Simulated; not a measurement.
**BaZnSO: input, output and frames of a trajectory**

All numbers below come from DFT PBEsol, scalar-relativistic, plane waves, PAW. Settings: plane waves to 420 eV, k-mesh 2×2×2 (shifted by 0.5, 0.5, 0.5 steps), Fermi–Dirac smearing 0.02 eV. The mesh is coarse. No spin polarisation.

16 atoms, starting at 1.00 times the perfect crystal's volume (space group Cmcm, the cell as given, not relaxed at this level); constant energy, velocities drawn at 200 K, fixed cell; 32 steps of 2 fs. The run is short and not equilibrated.

The run converged.

Command:
```bash
dft run input.yaml --threads 4 --pin off --max-ram 5120MiB --backend cpu --events-out ev --progress --plain --runs-dir out
```

Input:
```yaml
crystal:
  lattice:
    - [-1.98095, -6.42705, 0.0]
    - [3.9619, 0.0, -6.1175]
    - [3.9619, 0.0, 6.1175]
  atoms:
    - { symbol: Ba, position: [0.2159, 0.178975, 0.428975] }
    - { symbol: Ba, position: [0.2159, 0.678975, 0.928975] }
    - { symbol: Ba, position: [0.7841, 0.821025, 0.571025] }
    - { symbol: Ba, position: [0.7841, 0.321025, 0.071025] }
    - { symbol: Zn, position: [0.80444, 0.32611, 0.57611] }
    - { symbol: Zn, position: [0.80444, 0.82611, 0.07611] }
    - { symbol: Zn, position: [0.19556, 0.67389, 0.42389] }
    - { symbol: Zn, position: [0.19556, 0.17389, 0.92389] }
    - { symbol: S, position: [0.61212, 0.02803, 0.27803] }
    - { symbol: S, position: [0.61212, 0.52803, 0.77803] }
    - { symbol: S, position: [0.38788, 0.97197, 0.72197] }
    - { symbol: S, position: [0.38788, 0.47197, 0.22197] }
    - { symbol: O, position: [0.0, 0.0, 0.0] }
    - { symbol: O, position: [0.0, 0.5, 0.5] }
    - { symbol: O, position: [0.0, 0.75, 0.25] }
    - { symbol: O, position: [0.0, 0.25, 0.75] }
basis:
  ecutwfc: 420
kpoints:
  mp_grid: { grid: [2, 2, 2], shift: [0.5, 0.5, 0.5] }
hamiltonian:
  xc: pbesol
scf:
  occupations: { method: fermi_dirac, width: 0.02 }
  lower_state_search: "off"
  convergence: { dr2_threshold: 1.0e-07 }
output:
  forces: true
  stress: true
md:
  timestep: 2.0
  n_steps: 32
  ensemble: nve
  temperature: 200.0
  initial_velocities: maxwell_boltzmann
  seed: 56682
```

Output (its end):
```
...
SCF converged after 6 iterations
Free energy (F): -42376.296007 eV
Harris-Foulkes:  -42376.296007 eV  (|F-HF|=5.52e-8)
Internal energy: -42376.296007 eV  (E = F + TS)
E sigma→0 (E₀):  -42376.296007 eV
Fermi energy:    9.191016 eV
--- Per-component energies (eV) ---
  E_band       = 42.619266
  E_kinetic    = 2328.578216
  E_local      = -11315.663981  (includes V_loc(G=0)·N_el)
  E_nonlocal   = 3008.100581
  E_hartree    = 4703.317302
  E_xc         = -1892.491051
  E_vxc        = -1484.651992  (∫ρ·V_xc dr)
  E_paw        = -30674.605270  (= ΣΔE_a)
  E_vpaw       = -1900.375096  (= ΣTr[D̂ρ^β])
  E_aug_tail   = 0.008172  (compensation charges beyond the density's cutoff)
  E_ewald      = -8537.724076
  E_core_change = 4.184101  (= ΣΔE_core)
  E_smearing   = -0.000000  (= −TS)
  E_closure    = 0.000000  (closes the sum)
  Σ components = -42376.296007   (vs F -42376.296007, Δ=0.00e0)
--- Forces (eV/Å), atoms counted from 1 ---
  atom   1  Ba     0.25716815    -0.06601901     0.31449628
  atom   2  Ba     0.04475049     0.49958030     0.06878278
  atom   3  Ba    -0.47840994    -0.04921201     0.03219856
  atom   4  Ba     0.17052495     0.14419883     0.20227498
  atom   5  Zn     0.04286844    -0.52046417    -0.19422517
  atom   6  Zn    -0.12101863     0.18626262     0.14628189
  atom   7  Zn     0.44157325    -0.34262801    -0.06520429
  atom   8  Zn     0.26277153     0.03640117    -0.18362005
  atom   9  S     -0.01620158     0.05723964    -0.05733396
  atom  10  S      0.05869156     0.15413325     0.17152630
  atom  11  S      0.17695270     0.01709457    -0.17248646
  atom  12  S     -0.34181345    -0.03465954    -0.10965830
  atom  13  O     -0.18687766    -0.02041253    -0.09896105
  atom  14  O     -0.11169743    -0.13911107    -0.04324617
  atom  15  O     -0.16152057     0.05807174    -0.07476698
  atom  16  O     -0.03775419     0.01943889     0.06394535
  max |Σ_I F_I| component: 8.53e-5 eV/Å
--- Stress (GPa, compression-positive) ---
       -1.814393      -0.087362      -0.008136
       -0.087361      -1.404806       0.211497
       -0.008136       0.211497      -1.574358
  P = ⅓ Tr σ = -1.5979 GPa (-15.979 kbar)
--- MD trajectory: 32 steps, t = 0.0 → 64.0 fs ---
  final state: T = 88.6 K   F+E_penalty+E_count = -42376.29600673 eV   E_kin = 0.171762 eV
  conserved energy: peak-to-peak 4.916e-4 eV (3.073e-5 eV/atom) over 64.0 fs
```

Frames along the run (Å, eV/Å; dE is the potential energy from the first frame):

```xyz
16
Lattice="-1.981 -6.427 0.000 3.962 0.000 -6.117 3.962 0.000 6.117" Properties=species:S:1:pos:R:3:forces:R:3 pbc="T T T" time_fs=0.00 dE_eV=0.0000 T_K=200
Ba    1.981   -1.388    1.529   -0.008    0.064    0.000
Ba    5.943   -1.388    1.529   -0.008    0.064    0.000
Ba    3.962   -5.039   -1.529    0.008   -0.064    0.000
Ba    0.000   -5.039   -1.529    0.008   -0.064    0.000
Zn    1.981   -5.170    1.529   -0.001    0.026    0.000
Zn    1.981   -5.170   -4.588   -0.001    0.026    0.000
Zn    3.962   -1.257   -1.529    0.001   -0.026    0.000
Zn    3.962   -1.257    4.588    0.001   -0.026    0.000
S     0.000   -3.934    1.529    0.003   -0.095    0.000
S     3.962   -3.934    1.529    0.003   -0.095    0.000
S     5.943   -2.493   -1.529   -0.003    0.095    0.000
S     1.981   -2.493   -1.529   -0.003    0.095    0.000
O     0.000    0.000    0.000    0.000    0.000    0.000
O     3.962    0.000    0.000    0.000    0.000    0.000
O     3.962    0.000   -3.059    0.000    0.000    0.000
O     3.962    0.000    3.059    0.000    0.000    0.000
16
Lattice="-1.981 -6.427 0.000 3.962 0.000 -6.117 3.962 0.000 6.117" Properties=species:S:1:pos:R:3:forces:R:3 pbc="T T T" time_fs=4.00 dE_eV=0.0108 T_K=194
Ba    1.976   -1.384    1.525    0.038    0.054    0.034
Ba    5.939   -1.397    1.531   -0.031    0.101    0.012
Ba    3.972   -5.040   -1.529   -0.034   -0.046    0.000
Ba    0.000   -5.040   -1.534    0.026   -0.051    0.021
Zn    1.981   -5.159    1.534   -0.004    0.003   -0.036
Zn    1.978   -5.174   -4.591    0.078    0.045    0.090
Zn    3.954   -1.240   -1.528    0.043   -0.186    0.087
Zn    3.960   -1.259    4.593   -0.018    0.029   -0.055
S     0.003   -3.925    1.530   -0.043   -0.149    0.018
S     3.971   -3.948    1.524   -0.038    0.013    0.014
S     5.946   -2.502   -1.521   -0.067    0.196   -0.024
S     1.969   -2.495   -1.525    0.121    0.111    0.000
O     0.016    0.002    0.009   -0.019   -0.078   -0.122
O     3.970    0.012    0.007   -0.021   -0.068   -0.087
O     3.966   -0.006   -3.049    0.009    0.113   -0.146
O     3.975   -0.003    3.042   -0.039   -0.089    0.195
16
Lattice="-1.981 -6.427 0.000 3.962 0.000 -6.117 3.962 0.000 6.117" Properties=species:S:1:pos:R:3:forces:R:3 pbc="T T T" time_fs=10.00 dE_eV=0.0557 T_K=171
Ba    1.969   -1.380    1.518    0.105    0.041    0.083
Ba    5.933   -1.412    1.534   -0.061    0.155    0.027
Ba    3.986   -5.041   -1.529   -0.097   -0.022   -0.002
Ba   -0.001   -5.041   -1.540    0.050   -0.030    0.051
Zn    1.980   -5.143    1.540   -0.011   -0.055   -0.078
Zn    1.974   -5.180   -4.594    0.190    0.068    0.202
Zn    3.943   -1.215   -1.525    0.094   -0.412    0.217
Zn    3.958   -1.262    4.601   -0.044    0.085   -0.123
S     0.008   -3.912    1.532   -0.097   -0.221    0.042
S     3.983   -3.969    1.516   -0.106    0.171    0.034
S     5.951   -2.513   -1.507   -0.144    0.321   -0.060
S     1.952   -2.496   -1.519    0.294    0.122   -0.004
O     0.041    0.004    0.021   -0.046   -0.168   -0.270
O     3.981    0.027    0.015   -0.052   -0.145   -0.189
O     3.973   -0.013   -3.037    0.021    0.259   -0.342
O     3.994   -0.010    3.021   -0.096   -0.168    0.412
16
Lattice="-1.981 -6.427 0.000 3.962 0.000 -6.117 3.962 0.000 6.117" Properties=species:S:1:pos:R:3:forces:R:3 pbc="T T T" time_fs=14.00 dE_eV=0.0934 T_K=152
Ba    1.964   -1.376    1.514    0.145    0.033    0.114
Ba    5.929   -1.421    1.536   -0.076    0.190    0.037
Ba    3.995   -5.041   -1.529   -0.137   -0.010   -0.004
Ba   -0.001   -5.041   -1.545    0.063   -0.016    0.068
Zn    1.980   -5.132    1.544   -0.014   -0.120   -0.094
Zn    1.972   -5.184   -4.596    0.257    0.073    0.245
Zn    3.936   -1.199   -1.523    0.121   -0.539    0.275
Zn    3.956   -1.264    4.606   -0.058    0.099   -0.159
S     0.010   -3.904    1.533   -0.119   -0.261    0.054
S     3.991   -3.981    1.511   -0.156    0.265    0.046
S     5.953   -2.519   -1.499   -0.185    0.382   -0.085
S     1.942   -2.497   -1.515    0.397    0.121   -0.009
O     0.056    0.003    0.025   -0.063   -0.192   -0.323
O     3.988    0.036    0.019   -0.071   -0.170   -0.223
O     3.978   -0.014   -3.033    0.028    0.313   -0.422
O     4.006   -0.017    3.011   -0.131   -0.168    0.480
16
Lattice="-1.981 -6.427 0.000 3.962 0.000 -6.117 3.962 0.000 6.117" Properties=species:S:1:pos:R:3:forces:R:3 pbc="T T T" time_fs=20.00 dE_eV=0.1434 T_K=126
Ba    1.957   -1.371    1.508    0.195    0.022    0.156
Ba    5.922   -1.435    1.538   -0.090    0.240    0.048
Ba    4.009   -5.042   -1.529   -0.190    0.003   -0.009
Ba   -0.002   -5.042   -1.551    0.077    0.007    0.090
Zn    1.980   -5.117    1.549   -0.013   -0.259   -0.099
Zn    1.969   -5.189   -4.598    0.339    0.062    0.248
Zn    3.925   -1.178   -1.518    0.156   -0.670    0.278
Zn    3.953   -1.266    4.613   -0.071    0.085   -0.203
S     0.013   -3.895    1.535   -0.133   -0.309    0.062
S     4.001   -3.998    1.504   -0.232    0.380    0.060
S     5.954   -2.524   -1.487   -0.232    0.438   -0.121
S     1.931   -2.496   -1.509    0.524    0.106   -0.024
O     0.079   -0.002    0.026   -0.091   -0.156   -0.314
O     3.998    0.047    0.020   -0.095   -0.158   -0.208
O     3.986   -0.011   -3.034    0.031    0.298   -0.420
O     4.021   -0.030    3.006   -0.175   -0.089    0.457
16
Lattice="-1.981 -6.427 0.000 3.962 0.000 -6.117 3.962 0.000 6.117" Properties=species:S:1:pos:R:3:forces:R:3 pbc="T T T" time_fs=24.00 dE_eV=0.1691 T_K=113
Ba    1.953   -1.368    1.504    0.222    0.014    0.182
Ba    5.918   -1.443    1.540   -0.094    0.272    0.055
Ba    4.018   -5.043   -1.529   -0.222    0.006   -0.013
Ba   -0.002   -5.043   -1.555    0.084    0.023    0.102
Zn    1.979   -5.107    1.553   -0.009   -0.367   -0.097
Zn    1.969   -5.192   -4.598    0.378    0.050    0.207
Zn    3.919   -1.166   -1.514    0.179   -0.716    0.217
Zn    3.951   -1.267    4.616   -0.073    0.053   -0.229
S     0.014   -3.892    1.537   -0.130   -0.330    0.061
S     4.006   -4.007    1.500   -0.278    0.436    0.066
S     5.954   -2.525   -1.480   -0.255    0.452   -0.144
S     1.927   -2.495   -1.506    0.585    0.091   -0.038
O     0.092   -0.007    0.023   -0.110   -0.087   -0.253
O     4.003    0.052    0.019   -0.109   -0.121   -0.159
O     3.992   -0.005   -3.040    0.029    0.219   -0.330
O     4.029   -0.039    3.008   -0.197    0.005    0.373
16
Lattice="-1.981 -6.427 0.000 3.962 0.000 -6.117 3.962 0.000 6.117" Properties=species:S:1:pos:R:3:forces:R:3 pbc="T T T" time_fs=30.00 dE_eV=0.2007 T_K=97
Ba    1.947   -1.363    1.498    0.252    0.003    0.215
Ba    5.911   -1.456    1.543   -0.092    0.316    0.065
Ba    4.031   -5.043   -1.529   -0.265    0.006   -0.018
Ba   -0.002   -5.044   -1.561    0.091    0.048    0.116
Zn    1.979   -5.094    1.557    0.003   -0.527   -0.094
Zn    1.970   -5.197   -4.598    0.403    0.047    0.096
Zn    3.910   -1.152   -1.508    0.215   -0.741    0.059
Zn    3.948   -1.268    4.621   -0.063   -0.024   -0.260
S     0.014   -3.889    1.541   -0.113   -0.341    0.049
S     4.012   -4.016    1.494   -0.325    0.483    0.073
S     5.951   -2.523   -1.471   -0.272    0.444   -0.177
S     1.926   -2.493   -1.500    0.629    0.065   -0.062
O     0.111   -0.016    0.014   -0.137    0.059   -0.107
O     4.008    0.057    0.013   -0.122   -0.037   -0.046
O     4.001    0.007   -3.055    0.015    0.028   -0.094
O     4.037   -0.053    3.017   -0.216    0.171    0.186
16
Lattice="-1.981 -6.427 0.000 3.962 0.000 -6.117 3.962 0.000 6.117" Properties=species:S:1:pos:R:3:forces:R:3 pbc="T T T" time_fs=34.00 dE_eV=0.2204 T_K=86
Ba    1.944   -1.360    1.495    0.265   -0.006    0.234
Ba    5.906   -1.464    1.545   -0.086    0.344    0.070
Ba    4.039   -5.044   -1.529   -0.292    0.003   -0.021
Ba   -0.001   -5.044   -1.565    0.095    0.065    0.125
Zn    1.979   -5.087    1.560    0.011   -0.616   -0.098
Zn    1.972   -5.200   -4.597    0.393    0.064    0.004
Zn    3.905   -1.144   -1.503    0.241   -0.740   -0.060
Zn    3.945   -1.270    4.623   -0.047   -0.085   -0.275
S     0.013   -3.889    1.543   -0.097   -0.333    0.037
S     4.014   -4.019    1.490   -0.335    0.490    0.077
S     5.948   -2.518   -1.466   -0.270    0.421   -0.194
S     1.929   -2.491   -1.497    0.620    0.050   -0.079
O     0.122   -0.022    0.007   -0.153    0.161    0.002
O     4.011    0.060    0.009   -0.127    0.024    0.038
O     4.007    0.016   -3.066    0.001   -0.117    0.091
O     4.040   -0.061    3.026   -0.219    0.274    0.050
16
Lattice="-1.981 -6.427 0.000 3.962 0.000 -6.117 3.962 0.000 6.117" Properties=species:S:1:pos:R:3:forces:R:3 pbc="T T T" time_fs=40.00 dE_eV=0.2449 T_K=74
Ba    1.939   -1.355    1.490    0.278   -0.019    0.259
Ba    5.899   -1.475    1.549   -0.072    0.383    0.077
Ba    4.051   -5.045   -1.529   -0.330   -0.006   -0.022
Ba   -0.001   -5.045   -1.570    0.103    0.090    0.137
Zn    1.978   -5.080    1.564    0.023   -0.708   -0.110
Zn    1.976   -5.204   -4.596    0.340    0.116   -0.122
Zn    3.898   -1.136   -1.496    0.283   -0.721   -0.208
Zn    3.941   -1.272    4.625   -0.007   -0.167   -0.286
S     0.012   -3.892    1.547   -0.073   -0.296    0.013
S     4.013   -4.020    1.486   -0.312    0.469    0.087
S     5.940   -2.507   -1.460   -0.241    0.368   -0.213
S     1.940   -2.487   -1.493    0.543    0.031   -0.102
O     0.135   -0.027   -0.004   -0.171    0.279    0.135
O     4.012    0.066    0.004   -0.130    0.098    0.142
O     4.016    0.027   -3.080   -0.027   -0.302    0.335
O     4.041   -0.067    3.039   -0.207    0.385   -0.122
16
Lattice="-1.981 -6.427 0.000 3.962 0.000 -6.117 3.962 0.000 6.117" Properties=species:S:1:pos:R:3:forces:R:3 pbc="T T T" time_fs=44.00 dE_eV=0.2524 T_K=70
Ba    1.936   -1.351    1.487    0.283   -0.028    0.274
Ba    5.894   -1.482    1.551   -0.060    0.407    0.080
Ba    4.059   -5.045   -1.529   -0.355   -0.014   -0.019
Ba   -0.001   -5.045   -1.574    0.111    0.105    0.146
Zn    1.978   -5.076    1.566    0.028   -0.739   -0.123
Zn    1.980   -5.207   -4.596    0.281    0.155   -0.172
Zn    3.894   -1.132   -1.492    0.313   -0.693   -0.268
Zn    3.938   -1.273    4.626    0.030   -0.197   -0.283
S     0.010   -3.896    1.550   -0.058   -0.256   -0.003
S     4.011   -4.018    1.483   -0.270    0.436    0.097
S     5.933   -2.498   -1.457   -0.203    0.324   -0.220
S     1.950   -2.485   -1.491    0.449    0.022   -0.114
O     0.142   -0.027   -0.010   -0.179    0.316    0.182
O     4.011    0.070    0.002   -0.130    0.120    0.182
O     4.022    0.031   -3.086   -0.050   -0.373    0.432
O     4.039   -0.067    3.047   -0.190    0.416   -0.194
16
Lattice="-1.981 -6.427 0.000 3.962 0.000 -6.117 3.962 0.000 6.117" Properties=species:S:1:pos:R:3:forces:R:3 pbc="T T T" time_fs=50.00 dE_eV=0.2448 T_K=74
Ba    1.933   -1.346    1.484    0.284   -0.041    0.293
Ba    5.887   -1.491    1.555   -0.036    0.440    0.082
Ba    4.069   -5.046   -1.529   -0.394   -0.027   -0.009
Ba    0.000   -5.046   -1.579    0.126    0.124    0.162
Zn    1.978   -5.075    1.569    0.034   -0.740   -0.144
Zn    1.987   -5.210   -4.597    0.171    0.194   -0.164
Zn    3.890   -1.130   -1.487    0.360   -0.620   -0.284
Zn    3.934   -1.277    4.626    0.097   -0.188   -0.264
S     0.007   -3.904    1.555   -0.042   -0.176   -0.024
S     4.006   -4.010    1.480   -0.179    0.367    0.118
S     5.922   -2.482   -1.455   -0.117    0.246   -0.218
S     1.969   -2.481   -1.489    0.252    0.011   -0.124
O     0.149   -0.022   -0.015   -0.188    0.292    0.172
O     4.007    0.079    0.002   -0.127    0.101    0.181
O     4.030    0.030   -3.088   -0.087   -0.366    0.438
O     4.032   -0.059    3.055   -0.154    0.384   -0.213
16
Lattice="-1.981 -6.427 0.000 3.962 0.000 -6.117 3.962 0.000 6.117" Properties=species:S:1:pos:R:3:forces:R:3 pbc="T T T" time_fs=54.00 dE_eV=0.2314 T_K=81
Ba    1.931   -1.343    1.482    0.281   -0.049    0.303
Ba    5.882   -1.497    1.557   -0.017    0.460    0.081
Ba    4.075   -5.047   -1.529   -0.420   -0.036    0.000
Ba    0.001   -5.045   -1.582    0.138    0.134    0.173
Zn    1.978   -5.076    1.570    0.036   -0.708   -0.158
Zn    1.993   -5.211   -4.597    0.089    0.202   -0.102
Zn    3.888   -1.131   -1.485    0.391   -0.551   -0.250
Zn    3.932   -1.280    4.625    0.147   -0.144   -0.244
S     0.005   -3.910    1.557   -0.035   -0.114   -0.036
S     4.001   -4.003    1.479   -0.107    0.311    0.135
S     5.913   -2.469   -1.455   -0.043    0.187   -0.211
S     1.983   -2.478   -1.488    0.092    0.003   -0.125
O     0.152   -0.014   -0.017   -0.191    0.228    0.116
O     4.003    0.086    0.005   -0.125    0.053    0.140
O     4.034    0.024   -3.083   -0.112   -0.287    0.346
O     4.026   -0.049    3.058   -0.124    0.312   -0.169
16
Lattice="-1.981 -6.427 0.000 3.962 0.000 -6.117 3.962 0.000 6.117" Properties=species:S:1:pos:R:3:forces:R:3 pbc="T T T" time_fs=60.00 dE_eV=0.2156 T_K=89
Ba    1.928   -1.338    1.480    0.270   -0.060    0.313
Ba    5.874   -1.505    1.561    0.017    0.485    0.076
Ba    4.084   -5.048   -1.529   -0.456   -0.046    0.018
Ba    0.003   -5.045   -1.586    0.158    0.142    0.191
Zn    1.978   -5.081    1.572    0.039   -0.613   -0.180
Zn    2.001   -5.212   -4.599   -0.038    0.195    0.043
Zn    3.887   -1.134   -1.482    0.428   -0.428   -0.148
Zn    3.929   -1.285    4.622    0.220   -0.041   -0.209
S     0.001   -3.921    1.561   -0.025   -0.012   -0.050
S     3.993   -3.989    1.478   -0.001    0.219    0.159
S     5.900   -2.448   -1.456    0.086    0.089   -0.190
S     2.005   -2.474   -1.488   -0.170   -0.017   -0.119
O     0.152    0.000   -0.017   -0.191    0.084   -0.011
O     3.995    0.098    0.011   -0.119   -0.056    0.037
O     4.038    0.012   -3.071   -0.145   -0.092    0.109
O     4.014   -0.028    3.059   -0.074    0.149   -0.040
16
Lattice="-1.981 -6.427 0.000 3.962 0.000 -6.117 3.962 0.000 6.117" Properties=species:S:1:pos:R:3:forces:R:3 pbc="T T T" time_fs=64.00 dE_eV=0.2162 T_K=89
Ba    1.927   -1.335    1.479    0.257   -0.066    0.314
Ba    5.869   -1.509    1.564    0.045    0.500    0.069
Ba    4.089   -5.048   -1.529   -0.478   -0.049    0.032
Ba    0.004   -5.045   -1.588    0.171    0.144    0.202
Zn    1.978   -5.087    1.572    0.043   -0.520   -0.194
Zn    2.006   -5.213   -4.600   -0.121    0.186    0.146
Zn    3.888   -1.137   -1.481    0.442   -0.343   -0.065
Zn    3.928   -1.289    4.620    0.263    0.036   -0.184
S    -0.001   -3.928    1.563   -0.016    0.057   -0.057
S     3.987   -3.979    1.479    0.059    0.154    0.172
S     5.892   -2.434   -1.459    0.177    0.017   -0.172
S     2.019   -2.472   -1.489   -0.342   -0.035   -0.110
O     0.150    0.011   -0.018   -0.187   -0.020   -0.099
O     3.988    0.105    0.015   -0.112   -0.139   -0.043
O     4.039    0.002   -3.061   -0.162    0.058   -0.075
O     4.005   -0.012    3.060   -0.038    0.019    0.064
```

Wall-clock times with 16 atoms in the input: PBEsol single point, 3 s; PBEsol dynamics run, 57 s. They ran on 4 threads (processor not recorded). Each time covers all that its run computed. The program was a development build.
